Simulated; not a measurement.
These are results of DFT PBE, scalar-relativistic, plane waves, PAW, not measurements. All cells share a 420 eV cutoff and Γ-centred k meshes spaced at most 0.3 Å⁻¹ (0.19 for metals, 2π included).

Temperature and zero-point effects are left out. Larger cells and other orderings weren't all tried, so the list isn't exhaustive. For metals, differences of a few meV/atom aren't resolved. Spin–orbit coupling is left out. No run is spin-polarised.

Which of these relaxed structures of SrAsPt is the lowest in energy?
A.

```cif
data_structure
_symmetry_space_group_name_H-M 'P6_3/mmc'
_symmetry_Int_Tables_number 194
_cell_length_a 4.2988
_cell_length_b 4.2988
_cell_length_c 9.0700
_cell_angle_alpha 90.000
_cell_angle_beta 90.000
_cell_angle_gamma 120.000
_cell_volume 145.16
loop_
_atom_site_label
_atom_site_type_symbol
_atom_site_symmetry_multiplicity
_atom_site_Wyckoff_symbol
_atom_site_fract_x
_atom_site_fract_y
_atom_site_fract_z
_atom_site_occupancy
Sr1 Sr 2 a 0.00000 0.00000 0.50000 1
As1 As 2 d 0.33333 0.66667 0.75000 1
Pt1 Pt 2 c 0.33333 0.66667 0.25000 1
```

B.

```cif
data_structure
_symmetry_space_group_name_H-M 'P4/nmm:1'
_symmetry_Int_Tables_number 129
_cell_length_a 4.7597
_cell_length_b 4.7597
_cell_length_c 6.4786
_cell_angle_alpha 90.000
_cell_angle_beta 90.000
_cell_angle_gamma 90.000
_cell_volume 146.77
loop_
_atom_site_label
_atom_site_type_symbol
_atom_site_symmetry_multiplicity
_atom_site_Wyckoff_symbol
_atom_site_fract_x
_atom_site_fract_y
_atom_site_fract_z
_atom_site_occupancy
Sr1 Sr 2 c 0.00000 0.50000 0.33948 1
As1 As 2 a 0.00000 0.00000 0.00000 1
Pt1 Pt 2 c 0.00000 0.50000 0.83937 1
```

A. The P6_3/mmc (No. 194) one; the other lies 307 meV/atom higher.

Timing: 6 of the runs behind this (PBE cell relaxation) took 3.1 s to 3.2 min of wall time each (median 71 s), on 1 to 4 threads of Arm Neoverse V1 or Arm Neoverse V2 (where recorded). Launch command of the longest: `dft run input.yaml --threads 1 --pin off --max-ram 2560MiB --backend cpu --events-out ev --progress --plain --runs-dir out`. Some hosts were shared, so the times are rough. The program was a development build.
